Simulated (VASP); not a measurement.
# CaTl (Pm-3m) in VASP: single point with PBE

Aim: the single point of CaTl with PBE.

Everything below comes from runs of VASP 6.6.1. Logs are shortened: lines on timing, memory, paths and dates and some standing lists are left out, and cuts for length are marked.

### 1 The crystal as given

It takes space group Pm-3m (No. 221, cubic). The conventional cell has a = 3.847 Å, b = 3.847 Å, c = 3.847 Å, α = 90.00°, β = 90.00°, γ = 90.00°. Ca (site symmetry m-3m) has 8 Tl at 3.33 Å as nearest neighbours. Tl (site symmetry m-3m) has 8 Ca at 3.33 Å as nearest neighbours.

### 2 Single point, PBE

Input file INCAR:

```
SYSTEM = CaTl
  ALGO = Fast
  EDIFF = 1E-6
  ENCUT = 520
  GGA = PE
  ISIF = 2
  ISMEAR = 0
  LASPH = .TRUE.
  LCHARG = .FALSE.
  LREAL = .FALSE.
  LWAVE = .FALSE.
  NBANDS = 18
  NELM = 100
  PREC = Accurate
  SIGMA = 0.15
```

Input file KPOINTS:

```
k-points
0
G
  12 12 12
  0 0 0
```

Input file POSCAR:

```
CaTl
1.0
    3.8470000000      0.0000000000      0.0000000000
    0.0000000000      3.8470000000      0.0000000000
    0.0000000000      0.0000000000      3.8470000000
Ca Tl
1 1
Direct
    0.0000000000      0.0000000000      0.0000000000
    0.5000000000      0.5000000000      0.5000000000
```

Potentials or basis: VASP PAW PBE potentials, release 64 (Ca_sv, Tl_d).

The run is started by

```console
> cat potpaw_PBE.64/Ca_sv/POTCAR potpaw_PBE.64/Tl_d/POTCAR > POTCAR
> mpirun -np 1 vasp_std > vasp.out
```

OUTCAR:

```text
SYSTEM = CaTl
   EDIFF = 1E-6
   ENCUT = 520
   GGA = PE
   ISIF = 2
   ISMEAR = 0
   LASPH = .TRUE.
   LREAL = .FALSE.
   NELM = 100
   PREC = Accurate

 ion  position               nearest neighbor table
   1  0.000  0.000  0.000-   2 3.33   2 3.33   2 3.33   2 3.33   2 3.33   2 3.33   2 3.33   2 3.33

   2  0.500  0.500  0.500-   1 3.33   1 3.33   1 3.33   1 3.33   1 3.33   1 3.33   1 3.33   1 3.33

  LATTYP: Found a simple cubic cell.
 ALAT       =     3.8470000000

  Lattice vectors:

 A1 = (   3.8470000000,   0.0000000000,   0.0000000000)
 A2 = (   0.0000000000,   3.8470000000,   0.0000000000)
 A3 = (   0.0000000000,   0.0000000000,   3.8470000000)

Analysis of symmetry for initial positions (statically):
=====================================================================
 Subroutine PRICEL returns:
 Original cell was already a primitive cell.

 Routine SETGRP: Setting up the symmetry group for a
 simple cubic supercell.

 Subroutine GETGRP returns: Found 48 space group operations
 (whereof 48 operations were pure point group operations)
 out of a pool of 48 trial point group operations.

The static configuration has the point symmetry O_h .

Analysis of symmetry for dynamics (positions and initial velocities):
=====================================================================
 Subroutine PRICEL returns:
 Original cell was already a primitive cell.

 Routine SETGRP: Setting up the symmetry group for a
 simple cubic supercell.

 Subroutine GETGRP returns: Found 48 space group operations
 (whereof 48 operations were pure point group operations)
 out of a pool of 48 trial point group operations.

The dynamic configuration has the point symmetry O_h .

 Subroutine INISYM returns: Found 48 space group operations
 (whereof 48 operations are pure point group operations),
 and found     1 'primitive' translations

----------------------------------------------------------------------------------------

                                     Primitive cell

  volume of cell :      56.9333

  direct lattice vectors                    reciprocal lattice vectors
     3.847000000  0.000000000  0.000000000     0.259942813  0.000000000  0.000000000
     0.000000000  3.847000000  0.000000000     0.000000000  0.259942813  0.000000000
     0.000000000  0.000000000  3.847000000     0.000000000  0.000000000  0.259942813

  length of vectors
     3.847000000  3.847000000  3.847000000     0.259942813  0.259942813  0.259942813

  position of ions in fractional coordinates (direct lattice)
     0.000000000  0.000000000  0.000000000
     0.500000000  0.500000000  0.500000000

  ion indices of the primitive-cell ions
   primitive index   ion index
                 1           1
                 2           2

----------------------------------------------------------------------------------------

 KPOINTS: k-points

Automatic generation of k-mesh.
 Grid dimensions read from file:
 generate k-points for:   12   12   12

 Generating k-lattice:

  Cartesian coordinates                     Fractional coordinates (reciprocal lattice)
     0.021661901  0.000000000  0.000000000     0.083333333  0.000000000  0.000000000
     0.000000000  0.021661901  0.000000000     0.000000000  0.083333333  0.000000000
     0.000000000  0.000000000  0.021661901     0.000000000  0.000000000  0.083333333

  Length of vectors
     0.021661901  0.021661901  0.021661901

  Shift w.r.t. Gamma in fractional coordinates (k-lattice)
     0.000000000  0.000000000  0.000000000

 Subroutine IBZKPT returns following result:
 ===========================================

 Found     84 irreducible k-points:

 Following reciprocal coordinates:
            Coordinates               Weight
  0.000000  0.000000  0.000000      1.000000
  0.083333  0.000000  0.000000      6.000000
  0.166667  0.000000  0.000000      6.000000
  0.250000  0.000000  0.000000      6.000000
  0.333333  0.000000  0.000000      6.000000
  0.416667  0.000000  0.000000      6.000000
[... 16 lines left out ...]
  0.333333  0.333333  0.000000     12.000000
  0.416667  0.333333  0.000000     24.000000
 [... further k-points ...]
   k-points           NKPTS =     84   k-points in BZ     NKDIM =     84   number of bands    NBANDS=     18
   number of dos      NEDOS =    301   number of ions     NIONS =      2
   total plane-waves  NPLWV =  27000
   dimension x,y,z NGX =    30 NGY =   30 NGZ =   30
   dimension x,y,z NGXF=    60 NGYF=   60 NGZF=   60
   ions per type =               1   1
   NGX,Y,Z   is equivalent  to a cutoff of  12.96, 12.96, 12.96 a.u.
   NGXF,Y,Z  is equivalent  to a cutoff of  25.93, 25.93, 25.93 a.u.
 SYSTEM =  CaTl
   PREC   = accura    normal or accurate (medium, high low for compatibility)
   ISTART =      0    job   : 0-new  1-cont  2-samecut
   ICHARG =      2    charge: 1-file 2-atom 10-const
   ISPIN  =      1    spin polarized calculation?
   LNONCOLLINEAR =      F non collinear calculations
   LSORBIT =      F    spin-orbit coupling
   LASPH  =      T    aspherical Exc in radial PAW
   ENCUT  =  520.0 eV  38.22 Ry    6.18 a.u.   7.15  7.15  7.15*2*pi/ulx,y,z
   NELM   =    100;   NELMIN=  2; NELMDL= -5     # of ELM steps
   EDIFF  = 0.1E-05   stopping-criterion for ELM
   LREAL  =      F    real-space projection
   EDIFFG = 0.1E-04   stopping-criterion for IOM
   NSW    =      0    number of steps for IOM
   IBRION =     -1    ionic relax: 0-MD 1-quasi-New 2-CG
   NFREE  =      0    steps in history (QN), initial steepest desc. (CG)
   ISIF   =      2    stress and relaxation
   ISYM   =      2    0-nonsym 1-usesym 2-fastsym
   POTIM  = 0.5000    time-step for ionic-motion
   TEBEG  =    0.0;   TEEND  =   0.0 temperature during run
   PSTRESS=    0.0 pullay stress
   NELECT =      23.0000    total number of electrons
   NUPDOWN=      -1.0000    fix difference up-down
   EMIN   =  10.00;   EMAX   =-10.00  energy-range for DOS
   EFERMI =   0.00;   METHOD = LEGACY
   ISMEAR =     0;   SIGMA  =   0.15  broadening in eV -4-tet -1-fermi 0-gaus
   EFERMI_NEDOS =   21; number of points for ismear=-14 and -15
   IALGO  =     68    algorithm
   IMIX   =      4    mixing-type and parameters
     AMIX     =   0.40;   BMIX     =  1.00
     AMIX_MAG =   1.60;   BMIX_MAG =  1.00
  volume/ion in A,a.u.               =      28.47       192.10
  Fermi-wavevector in a.u.,A,eV,Ry     =   1.210213  2.286972 19.927314  1.464616
  Thomas-Fermi vector in A             =   2.345767
   LORBIT       =      0    0 simple, 1 ext, 2 COOP (PROOUT), +10 PAW based schemes
   GGA     = PE    functional components
   LHFCALC =     F    Hartree Fock is set to
   AEXX    =    0.0000 exact exchange contribution
   IVDW    =     0    specifies the selected vdW correction
   LEPSILON=     F    determine dielectric tensor
   LRPA    =     F    only Hartree local field effects (RPA)
 non-spin polarized calculation
 RMM-DIIS sequential band-by-band and
 Gauss-broadening in eV      SIGMA  =   0.15
  energy-cutoff  :      520.00
  volume of cell :       56.93
 maximum number of plane-waves:      1568
 NGX is ok and might be reduce to    30
   NGX = 15   NGY = 15   NGZ = 15

 number of electron      23.0000001 magnetization

 Free energy of the ion-electron system (eV)
  ---------------------------------------------------
  ext. energy  EPLUGINS =         0.00000000
  ---------------------------------------------------
  free energy    TOTEN  =        -5.03280177 eV

  energy without entropy =       -5.01787663  energy(sigma->0) =       -5.02533920

 E-fermi :   5.2089     XC(G=0):  -9.6232

 val. band max:        5.1847936526   @ k =   0.3333   0.3333   0.3333
 cond. band min:       5.2133481196   @ k =   0.2500   0.2500   0.2500
 fundamental gap:      0.0285544670
 Fermi energy:         5.2089329719

 k-point     1 :       0.0000    0.0000    0.0000
  band No.  band energies     occupation
      1     -36.2720      2.00000
      2     -17.2565      2.00000
      3     -17.2565      2.00000
      4     -17.2565      2.00000
      5      -6.3756      2.00000
      6      -6.3756      2.00000
[... 10 lines left out ...]
     17       9.2546      0.00000
     18       9.2553      0.00000

 k-point     2 :       0.0833    0.0000    0.0000
  band No.  band energies     occupation
      1     -36.2716      2.00000
      2     -17.2636      2.00000
      3     -17.2561      2.00000
      4     -17.2561      2.00000
      5      -6.3739      2.00000
      6      -6.3613      2.00000
[... 10 lines left out ...]
     17       9.5337      0.00000
     18       9.5392      0.00000

 k-point     3 :       0.1667    0.0000    0.0000
  band No.  band energies     occupation
      1     -36.2704      2.00000
      2     -17.2830      2.00000
      3     -17.2548      2.00000
      4     -17.2548      2.00000
      5      -6.3694      2.00000
      6      -6.3225      2.00000
[... 10 lines left out ...]
     17      10.1096      0.00000
     18      10.1097      0.00000

 k-point     4 :       0.2500    0.0000    0.0000
  band No.  band energies     occupation
      1     -36.2688      2.00000
      2     -17.3094      2.00000
      3     -17.2530      2.00000
      4     -17.2530      2.00000
      5      -6.3631      2.00000
      6      -6.2703      2.00000
[... 375 lines left out ...]
      4     -17.2441      2.00000
      5      -6.3058      2.00000
      6      -6.2943      2.00000
[... 10 lines left out ...]
     17      10.0364      0.00000
     18      11.2558      0.00000

 k-point    23 :       0.3333    0.3333    0.0000
  band No.  band energies     occupation
      1     -36.2627      2.00000
      2     -17.3258      2.00000
      3     -17.3213      2.00000
      4     -17.2439      2.00000
      5      -6.3109      2.00000
      6      -6.2878      2.00000
[... 10 lines left out ...]
     17       9.6191      0.00000
     18      11.5237      0.00000

 k-point    24 :       0.4167    0.3333    0.0000
  band No.  band energies     occupation
      1     -36.2616      2.00000
      2     -17.3411      2.00000
      3     -17.3205      2.00000
      4     -17.2421      2.00000
      5      -6.3313      2.00000
      6      -6.2807      2.00000
[... 10 lines left out ...]
     17       9.7652      0.00000
     18      11.0169      0.00000

 [... further k-points ...]
[... 5 lines left out ...]
  --------------------------------------------------------------------------------------
  -------------------------------------------------------------------------------------
  Total        0.5228767      0.5228767      0.5228767      0.0000000      0.0000000      0.0000000
  in kB       14.7144264     14.7144264     14.7144264      0.0000000      0.0000000      0.0000000
  external PRESSURE =      14.7144264 kB  Pullay stress =       0.0000000 kB

 VOLUME and BASIS-vectors are now :
 -----------------------------------------------------------------------------
  energy-cutoff  :      520.00
  volume of cell :       56.93
      direct lattice vectors                 reciprocal lattice vectors
     3.847000000  0.000000000  0.000000000     0.259942813  0.000000000  0.000000000
     0.000000000  3.847000000  0.000000000     0.000000000  0.259942813  0.000000000
     0.000000000  0.000000000  3.847000000     0.000000000  0.000000000  0.259942813

 POSITION                                       TOTAL-FORCE (eV/Angst)
 -----------------------------------------------------------------------------------
      0.00000      0.00000      0.00000         0.000000      0.000000      0.000000
      1.92350      1.92350      1.92350         0.000000      0.000000      0.000000
 -----------------------------------------------------------------------------------
    total drift:                                0.000000      0.000000      0.000000

  FREE ENERGIE OF THE ION-ELECTRON SYSTEM (eV)
  ---------------------------------------------------
  free  energy   TOTEN  =        -5.0328017671 eV

  energy  without entropy=       -5.0178766320  energy(sigma->0) =       -5.02533920
```

Run time: 54 s. Hardware: 1 thread of Intel Xeon Platinum 8559C (Emerald Rapids), shared host; peak memory 0.23 GiB.

What came out:

```
Free energy            : -5.0328 eV
Pressure               : 1.5 GPa
Band gap on the k mesh : none (metal or under the smearing width)
```

The run has no spin-orbit coupling, so splittings on Tl are missing.
